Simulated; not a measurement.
Clean, relaxed (100) surface of Cu, space group Fm-3m (No. 225) (top face towards +c; atoms held fixed, by place in the list: 1, 2):

```
Cu
1.0
     2.51968    0.00000    0.00000
     0.00000    2.51968    0.00000
     0.00000    0.00000   24.12674
Cu
5
Direct
  0.50000 0.50000 0.35231
  0.00000 0.00000 0.42615
  0.50000 0.50000 0.50004
  0.00000 0.00000 0.57409
  0.50000 0.50000 0.64555
```

Computed with an electronic-structure code, DFT PBEsol, scalar-relativistic, plane waves, PAW. Cutoff 420 eV; k points 11×11×1 on the computed 5-atom cell (Γ-centred); Gaussian smearing, width 0.10 eV; no spin polarisation. The cell repeats along c with a dipole correction in the vacuum.

CO is put at the top (Cu) at (0.50, 0.50) site, one adsorbate per 6.3 Å², and relaxed. The adsorption energy is E(slab + adsorbate) − E(slab) − E(free adsorbate, spin-polarised where open-shell). Heights count from the highest slab atom after relaxation. Bonded neighbours lie within 1.25 times the sum of covalent radii (1.35 for H) and, on that scale, within 12 % of the closest. With the adsorbate the cell is lengthened along c to keep the vacuum.

Task: How strongly does it bind, and where does its anchoring atom end?

Result: -0.46 eV; at (0.50, 0.50), 1 bonded neighbour (Cu).

Task: How high does its anchoring atom sit over the highest slab atom, and what is the shortest contact with the surface?

Result: 1.84 Å; C–Cu 1.84 Å.

Task: The clean face has a work function of 4.63 eV. How does the adsorbate change it?

Result: By +0.96 eV.

Task: Does the adsorbate stay in one piece?

Result: Yes.

Each end is the local minimum or symmetric point that its start leads to. The slab is only 7.1 Å thick, so the energies aren't converged with thickness.

Wall times, where recorded: PBEsol cell relaxation, 2.3 s on 4 threads; PBEsol relaxation (5 runs, 2 to 7 atoms), 42 s to 6.7 min each on one thread. They ran on AMD EPYC 7R43 (Zen 3) or Intel Xeon 6975P-C (Granite Rapids), where recorded. Each time covers all that its run computed. Some hosts were shared, so the times are rough. The program was a development build.
